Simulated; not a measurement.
Al$_{3}$GaN$_{4}$ (P-43m) under several functionals

Plane-wave DFT with scalar-relativistic PAW potentials. The same structure was relaxed (cell and atoms, symmetry kept) in separate runs at each level. Whether it is the stable form of this composition wasn't checked. No spin polarisation.

```tsv
level	cutoff (eV)	k mesh	V (Å³/atom)	a (Å)	gap (eV)
LDA	420	6×6×6	10.433	4.370	3.38
PBEsol	420	6×6×6	10.699	4.407	3.32
PBE	420	6×6×6	10.931	4.439	3.30
```

Question: Where does r2SCAN (500 eV, k mesh 6×6×6) fall?

Answer: V (Å³/atom) 10.657, a (Å) 4.401, gap (eV) 4.01. Its volume is between those of LDA and PBEsol. The usual order of volumes, LDA < PBEsol < PBE, holds here (10.433, 10.699, 10.931 Å³/atom). As a rule LDA overbinds; PBEsol, built on the gradient expansion of slowly varying densities, lies between LDA and PBE; PBE's stronger gradient term for exchange weakens bonds. r2SCAN lies 2.5 % under PBE in volume. Each gap belongs to its own cell, so it mixes the functional's effect with that of the volume; gaps are the least found on the k mesh or on a band path.

Wall-clock times with 8 atoms in the input: PBE cell relaxation, 7.3 s; PBEsol cell relaxation, 12 s; LDA cell relaxation, 20 s; r2SCAN cell relaxation, 42 s. They ran on 2 threads of various AMD EPYC, Arm Neoverse and Intel Xeon processors. This isn't a like-for-like benchmark. The hosts were shared with other jobs. The program was a development build.
